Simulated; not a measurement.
ZnSe (Stilleite):

```xyz
2
Lattice="0.0000 2.8338 2.8338 2.8338 0.0000 2.8338 2.8338 2.8338 0.0000" Properties=species:S:1:pos:R:3 pbc="T T T"
Se    4.2507    4.2507    4.2507
Zn    0.0000    0.0000    0.0000
```

Base run:

| Item | Value |
| --- | --- |
| Program | unnamed code |
| Functional | LDA |
| Potentials or basis | all-electron LAPW, scalar-relativistic |
| Cutoff | 311 eV (chosen from the basis error) |
| Basis error allowed | 0.001 eV/atom |
| k mesh | 8 × 8 × 8 |
| Occupations | fermi-dirac, width 0.05 eV |
| Spin | no spin polarisation |

Its results: band gap on the k mesh 1.03 eV, direct; pressure -3.4 GPa.

Question: The run is repeated on the same cell with these changes: functional from LDA to r2SCAN. What comes out?

Answer: Band gap on the k mesh 1.87 eV, direct; pressure 0.0 GPa.

r2SCAN gives the wider gap, since meta-GGAs in the generalised Kohn-Sham scheme recover part of the derivative discontinuity.

Wall-clock times with 2 atoms in the input: LDA band structure, 28 s; r2SCAN band structure, 41 s. They ran on one thread of Intel Xeon at 2.5 GHz (Skylake/Cascade Lake). This isn't a like-for-like benchmark. The hosts were shared, and the program was a development build.
